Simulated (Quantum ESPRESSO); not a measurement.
TiSi under changes of volume

One of the cells (14.684 Å³/atom); the others are scaled copies at fixed shape and fractional positions:

```
Ti Si
1.0
     3.79895    0.00000    0.00000
     0.00000    1.80670    2.13948
     0.00000   -1.80670    2.13948
Ti Si
1 1
Direct
  0.00000 0.04484 0.04484
  0.50000 0.55666 0.55666
```

The cell comes from a database or a generator and needn't be the stable form of this composition.

| Property | Result |
| --- | --- |
| Program | Quantum ESPRESSO 7.5 |
| Functional | r2SCAN |
| Potentials or basis | SG15 PBE 1.2 |
| Cutoff | 952 eV |
| Density cutoff | 3810 eV |
| k mesh | 6 × 8 × 8 |
| Occupations | fermi-dirac, width 0.05 eV |
| Spin | no spin polarisation |

```csv
volume (Å³/atom),energy over the lowest point (meV/atom),pressure (GPa)
13.803,?,?
14.097,6.38,4.9
14.391,0.38,1.7
14.684,0.00,-1.2
14.978,4.69,-3.8
15.272,13.97,-6.2
15.566,27.37,-8.3
```

Problem. What does the run at 13.803 Å³/atom give?

Solution. Energy over the lowest point 18.57 meV/atom; pressure 8.4 GPa.

Worked out: A Birch-Murnaghan fit of order 3 (a polynomial in V^(-2/3)) to the other rows has its minimum at 14.56 Å³/atom with B0 = V·E''(V) = 143 GPa and B' = 4.1 at fixed shape and positions, which overstates the stiffness. It gives 18.64 meV/atom at 13.803 Å³/atom, against the run's 18.57, and -dE/dV = 8.5 GPa, against 8.4.

Energies are extrapolated to zero smearing.

Caveats: the potentials were made for another functional, which shifts forces and pressure.

Time and hardware: 7 timed runs behind this (r2SCAN single point; inputs of 2 atoms) took 76 to 89 s of wall time each (median 83 s), on 2 MPI ranks of Intel Xeon Platinum 8488C (Sapphire Rapids). Launch command: `OMP_NUM_THREADS=1 mpirun -n 2 pw.x -nk 2 -in pw.in > pw.out`. The hosts were shared with other jobs.
